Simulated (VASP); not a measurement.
# CaSb2 (P2_1/m) in VASP: a series of runs, part 2 of 2

VASP 6.6.1.

## Step 3: Band structure, r2SCAN

INCAR

```
ALGO     = Normal         # electronic algorithm
EDIFF    = 1E-6           # SCF threshold, eV
ENCUT    = 520            # plane-wave cutoff, eV
ISIF     = 2              # what is computed and relaxed
ISMEAR   = 0              # smearing method
KPAR     = 4            
LASPH    = T              # aspherical terms in the spheres
LCHARG   = F              # write CHGCAR
LMIXTAU  = T            
LREAL    = F              # projectors in reciprocal space
LWAVE    = F              # write WAVECAR
METAGGA  = R2SCAN         # meta-GGA
NBANDS   = 29             # bands
NELM     = 80             # most SCF steps
PREC     = Accurate       # precision mode
SIGMA    = 0.03           # smearing width, eV
```

KPOINTS

```
k-points
0
Gamma
  8 8 4
```

POSCAR

```
CaSb2                                   
1.0
    4.6033761387      0.0000000000     -0.0899038577
    0.0000000000      4.2346310953      0.0000000000
   -2.1525290469      0.0000000000      8.4104910487
  Ca              Sb            
     2     4
Direct
     0.3947843501019228    0.2500000000000000    0.2942211803594275
     0.6052156498980773    0.7500000000000000    0.7057788196405725
     0.7539670718514101    0.2500000000000000    0.0128094489449129
     0.2460329281485899    0.7500000000000000    0.9871905510550870
     0.0646284042649289    0.2500000000000000    0.6247570270478358
     0.9353715957350711    0.7500000000000000    0.3752429729521713
```

KPOINTS_OPT is that of step 2.

Potentials or basis: VASP PAW PBE potentials, release 64 (Ca_sv, Sb).

Run with:

```
$ cat potpaw_PBE.64/Ca_sv/POTCAR potpaw_PBE.64/Sb/POTCAR > POTCAR
$ mpirun -np 4 vasp_std > vasp.out
```

Run time: 18 min. Hardware: 4 MPI ranks of AMD EPYC 9R14 (Zen 4), shared host; peak memory 0.73 GiB.

The run converged. Its results:

```yaml
Free_energy: -121.0326 eV
Pressure: 2.1 GPa
Largest_force: 0.212 eV/Å
Band_gap_along_the_path: none (metal or under the smearing width)
```

Forces on the atoms (eV/Å):
```
Ca   0.001  0.000 -0.042
Ca  -0.001  0.000  0.042
Sb  -0.007  0.000  0.006
Sb   0.007  0.000 -0.006
Sb  -0.005  0.000 -0.212
Sb   0.005  0.000  0.212
```

Stress tensor (GPa, compression positive):
```
1.96 0.00 0.00
0.00 1.96 0.00
0.00 0.00 2.47
```

Levels at the corners of the path, in eV from the Fermi level:
```tsv
point	band 16	band 17	band 18	band 19	band 20	band 21	band 22	band 23	band 24	band 25
Γ	-2.59	-2.43	-2.21	-0.58	0.50	0.63	1.14	1.95	2.25	2.36
Y	-2.51	-2.48	-0.94	-0.60	0.17	1.01	1.14	1.53	2.64	3.00
Y	-2.51	-2.48	-0.94	-0.60	0.17	1.01	1.14	1.53	2.64	3.00
H	-2.71	-1.15	-1.10	-0.66	-0.24	0.43	0.61	0.71	1.27	2.75
H	-2.71	-1.15	-1.10	-0.66	-0.24	0.43	0.61	0.71	1.27	2.75
C	-2.08	-1.95	-0.89	-0.56	-0.46	0.18	0.75	1.06	1.09	2.69
C	-2.08	-1.95	-0.89	-0.56	-0.46	0.18	0.75	1.06	1.09	2.69
E	-3.77	-2.99	-2.99	-1.69	-1.69	1.56	1.56	2.86	2.86	3.73
E	-3.77	-2.99	-2.99	-1.69	-1.69	1.56	1.56	2.86	2.86	3.73
M1	-3.68	-3.08	-3.08	-1.69	-1.69	1.41	1.41	3.31	3.31	3.73
M1	-3.68	-3.08	-3.08	-1.69	-1.69	1.41	1.41	3.31	3.31	3.73
A	-3.74	-3.02	-3.02	-1.73	-1.73	1.58	1.58	2.90	2.90	3.74
A	-3.74	-3.02	-3.02	-1.73	-1.73	1.58	1.58	2.90	2.90	3.74
X	-2.05	-1.86	-1.00	-0.48	-0.44	0.19	0.73	1.07	1.07	2.68
X	-2.05	-1.86	-1.00	-0.48	-0.44	0.19	0.73	1.07	1.07	2.68
H1	-2.71	-1.15	-1.10	-0.66	-0.24	0.43	0.61	0.71	1.27	2.75
M	-3.68	-3.08	-3.08	-1.69	-1.69	1.41	1.41	3.31	3.31	3.73
D	-2.70	-1.94	-1.94	-1.09	-1.09	-0.65	-0.65	2.30	2.30	3.23
D	-2.70	-1.94	-1.94	-1.09	-1.09	-0.65	-0.65	2.30	2.30	3.23
Z	-2.04	-0.93	-0.93	-0.86	-0.86	-0.37	-0.37	0.40	0.40	3.00
Y	-2.51	-2.48	-0.94	-0.60	0.17	1.01	1.14	1.53	2.64	3.00
D	-2.70	-1.94	-1.94	-1.09	-1.09	-0.65	-0.65	2.30	2.30	3.23
```

Caveat: the PAW data sets were made with another functional, which shifts forces and pressure a little; spin-orbit coupling is left out, which moves the levels of the heavy elements.

## Step 4: Band structure, TB-mBJ

POSCAR is that of step 3.

INCAR.step1

```
ALGO     = Normal         # electronic algorithm
EDIFF    = 1E-5           # SCF threshold, eV
ENCUT    = 520            # plane-wave cutoff, eV
GGA      = PE             # functional
ISIF     = 2              # what is computed and relaxed
ISMEAR   = 0              # smearing method
KPAR     = 4            
LASPH    = T              # aspherical terms in the spheres
LCHARG   = F              # write CHGCAR
LREAL    = F              # projectors in reciprocal space
LWAVE    = T              # write WAVECAR
NBANDS   = 29             # bands
NELM     = 80             # most SCF steps
PREC     = Accurate       # precision mode
SIGMA    = 0.03           # smearing width, eV
```

INCAR.step2

```
ALGO     = Normal         # electronic algorithm
EDIFF    = 1E-6           # SCF threshold, eV
ENCUT    = 520            # plane-wave cutoff, eV
ISIF     = 2              # what is computed and relaxed
ISMEAR   = 0              # smearing method
ISTART   = 1            
KPAR     = 4            
LASPH    = T              # aspherical terms in the spheres
LCHARG   = F              # write CHGCAR
LREAL    = F              # projectors in reciprocal space
LWAVE    = F              # write WAVECAR
METAGGA  = MBJ            # meta-GGA
NBANDS   = 29             # bands
NELM     = 80             # most SCF steps
PREC     = Accurate       # precision mode
SIGMA    = 0.03           # smearing width, eV
```

KPOINTS is that of step 3.

KPOINTS_OPT is that of step 3.

Potentials or basis: VASP PAW PBE potentials, release 64 (Ca_sv, Sb).

Run with:

```
$ cat potpaw_PBE.64/Ca_sv/POTCAR potpaw_PBE.64/Sb/POTCAR > POTCAR
$ cp INCAR.step1 INCAR
$ mpirun -np 4 vasp_std > vasp.out
$ cp INCAR.step2 INCAR
$ mpirun -np 4 vasp_std > vasp.out
```

OUTCAR:

```text
EDIFF = 1E-6
   ENCUT = 520
   ISIF = 2
   ISMEAR = 0
   ISTART = 1
   LASPH = T
   LREAL = F
   METAGGA = MBJ
   NELM = 80
   PREC = Accurate

 ion  position               nearest neighbor table
   1  0.395  0.250  0.294-   6 3.20   6 3.20   6 3.20   6 3.20   3 3.29   3 3.30   4 3.33   4 3.33

   2  0.605  0.750  0.706-   5 3.20   5 3.20   5 3.20   5 3.20   4 3.29   4 3.30   3 3.33   3 3.33

[... 988 lines left out ...]
  -------------------------------------------------------------------------------------
  Total       34.0060359     37.8948875     37.5265195      0.0000000      0.0000000      0.1603771
  in kB      333.9868801    372.1808475    368.5629580      0.0000000      0.0000000      1.5751272
  external PRESSURE =     358.2435619 kB  Pullay stress =       0.0000000 kB

 VOLUME and BASIS-vectors are now :
 -----------------------------------------------------------------------------
  energy-cutoff  :      520.00
  volume of cell :      163.13
      direct lattice vectors                 reciprocal lattice vectors
     4.603376139  0.000000000 -0.089903858     0.218323131  0.000000000  0.055876272
     0.000000000  4.234631095  0.000000000     0.000000000  0.236148079  0.000000000
    -2.152529047  0.000000000  8.410491049     0.002333763  0.000000000  0.119496411

 POSITION                                       TOTAL-FORCE (eV/Angst)
 -----------------------------------------------------------------------------------
      1.18402      1.05866      2.43905        -0.011102      0.000000     -0.355748
      1.26683      3.17597      5.88154         0.011102      0.000000      0.355748
      3.44322      1.05866      0.03995         0.067465      0.000000      0.003594
     -0.99237      3.17597      8.28064        -0.067465      0.000000     -0.003594
     -1.04730      1.05866      5.24870         0.021187      0.000000      1.313970
      3.49815      3.17597      3.07188        -0.021187      0.000000     -1.313970
 -----------------------------------------------------------------------------------
    total drift:                                0.000000      0.000000     -0.000000

  FREE ENERGIE OF THE ION-ELECTRON SYSTEM (eV)
  ---------------------------------------------------
  free  energy   TOTEN  =      1328.4133442114 eV

  energy  without entropy=     1328.4138344170  energy(sigma->0) =     1328.41358931
```

Run time: 7.5 min. Hardware: 4 MPI ranks of AMD EPYC 9R14 (Zen 4), shared host; peak memory 0.72 GiB.

What came out:

```yaml
Band_gap_along_the_path: none (metal or under the smearing width)
```

Levels at the corners of the path, in eV from the Fermi level:
```
point  band 16  band 17  band 18  band 19  band 20  band 21  band 22  band 23  band 24  band 25
    Γ    -2.41    -2.24    -2.05    -0.53     0.47     0.64     1.18     2.01     2.06     2.14
    Y    -2.34    -2.30    -0.88    -0.53     0.17     1.03     1.13     1.54     2.38     2.71
    Y    -2.34    -2.30    -0.88    -0.53     0.17     1.03     1.13     1.54     2.38     2.71
    H    -2.53    -1.05    -1.04    -0.63    -0.19     0.42     0.58     0.67     1.23     2.54
    H    -2.53    -1.05    -1.04    -0.63    -0.19     0.42     0.58     0.67     1.23     2.54
    C    -1.93    -1.82    -0.80    -0.50    -0.44     0.14     0.71     1.01     1.08     2.48
    C    -1.93    -1.82    -0.80    -0.50    -0.44     0.14     0.71     1.01     1.08     2.48
    E    -3.50    -2.76    -2.76    -1.57    -1.57     1.51     1.51     2.75     2.75     3.36
    E    -3.50    -2.76    -2.76    -1.57    -1.57     1.51     1.51     2.75     2.75     3.36
   M1    -3.41    -2.84    -2.84    -1.57    -1.57     1.38     1.38     3.12     3.12     3.38
   M1    -3.41    -2.84    -2.84    -1.57    -1.57     1.38     1.38     3.12     3.12     3.38
    A    -3.47    -2.79    -2.79    -1.60    -1.60     1.53     1.53     2.79     2.79     3.37
    A    -3.47    -2.79    -2.79    -1.60    -1.60     1.53     1.53     2.79     2.79     3.37
    X    -1.91    -1.74    -0.91    -0.47    -0.38     0.16     0.69     1.01     1.06     2.47
    X    -1.91    -1.74    -0.91    -0.47    -0.38     0.16     0.69     1.01     1.06     2.47
   H1    -2.53    -1.05    -1.04    -0.63    -0.19     0.42     0.58     0.67     1.23     2.54
    M    -3.41    -2.84    -2.84    -1.57    -1.57     1.38     1.38     3.12     3.12     3.38
    D    -2.52    -1.84    -1.84    -1.01    -1.01    -0.61    -0.61     2.24     2.24     3.05
    D    -2.52    -1.84    -1.84    -1.01    -1.01    -0.61    -0.61     2.24     2.24     3.05
    Z    -1.93    -0.85    -0.85    -0.78    -0.78    -0.36    -0.36     0.41     0.41     2.80
    Y    -2.34    -2.30    -0.88    -0.53     0.17     1.03     1.13     1.54     2.38     2.71
    D    -2.52    -1.84    -1.84    -1.01    -1.01    -0.61    -0.61     2.24     2.24     3.05
```

Caveat: the PAW data sets were made with another functional, which shifts forces and pressure a little; spin-orbit coupling is left out, which moves the levels of the heavy elements.

## Step 5: Band structure, TB-mBJ, spin-orbit coupling, no magnetisation

POSCAR is that of step 4.

INCAR.step1, as its differences from that of step 4:

```diff
@@ -4,2 +4,3 @@
 GGA      = PE             # functional
+GGA_COMPAT= F            
 ISIF     = 2              # what is computed and relaxed
@@ -9,5 +10,8 @@
 LCHARG   = F              # write CHGCAR
+LORBIT   = 11             # projections on sites
 LREAL    = F              # projectors in reciprocal space
+LSORBIT  = T              # spin-orbit coupling
 LWAVE    = T              # write WAVECAR
-NBANDS   = 29             # bands
+MAGMOM   = 0 0 0 0 0 0 0 0 0 0 0 0 0 0 0 0 0 0 # initial moments
+NBANDS   = 56             # bands
 NELM     = 80             # most SCF steps
```

INCAR.step2, as its differences from that of step 4:

```diff
@@ -3,2 +3,3 @@
 ENCUT    = 520            # plane-wave cutoff, eV
+GGA_COMPAT= F            
 ISIF     = 2              # what is computed and relaxed
@@ -9,6 +10,9 @@
 LCHARG   = F              # write CHGCAR
+LORBIT   = 11             # projections on sites
 LREAL    = F              # projectors in reciprocal space
+LSORBIT  = T              # spin-orbit coupling
 LWAVE    = F              # write WAVECAR
+MAGMOM   = 0 0 0 0 0 0 0 0 0 0 0 0 0 0 0 0 0 0 # initial moments
 METAGGA  = MBJ            # meta-GGA
-NBANDS   = 29             # bands
+NBANDS   = 56             # bands
 NELM     = 80             # most SCF steps
```

KPOINTS is that of step 4.

KPOINTS_OPT is that of step 4.

Run with:

```
$ cat potpaw_PBE.64/Ca_sv/POTCAR potpaw_PBE.64/Sb/POTCAR > POTCAR
$ cp INCAR.step1 INCAR
$ mpirun -np 4 vasp_ncl > vasp.out
$ cp INCAR.step2 INCAR
$ mpirun -np 4 vasp_ncl > vasp.out
```

Wall time 34 min (4 MPI ranks of AMD EPYC 9R14 (Zen 4), shared host); peak memory 2 GiB.

Results (log left out):

```yaml
Valence_electrons_inside_the_program's_atomic_spheres: Ca 8.18; Sb 2.40, 2.45
```

Caveat: the PAW data sets were made with another functional, which shifts forces and pressure a little.

## Step 6: Summary

```csv
level,potentials or basis,spin,pressure (GPa),largest force (eV/Å)
LDA,"VASP PAW LDA potentials, release 64 (Ca_sv, Sb)",off,-1.7,0.06
r2SCAN,"VASP PAW PBE potentials, release 64 (Ca_sv, Sb)",off,2.1,0.21
TB-mBJ,"VASP PAW PBE potentials, release 64 (Ca_sv, Sb)",off,-,-
TB-mBJ,"VASP PAW PBE potentials, release 64 (Ca_sv, Sb)","SOC, no magnetisation",-,-
```

Alike in all rows: task band structure; cell as given; k mesh 8 × 8 × 4; cutoff (eV) 520; smearing gaussian 0.03 eV.

Caveats: spin-orbit coupling is left out, which moves the levels of the heavy elements (some runs); the PAW data sets were made with another functional, which shifts forces and pressure a little (some runs).

Total energies depend on the potentials used, so only differences within one code and one set of settings carry meaning.
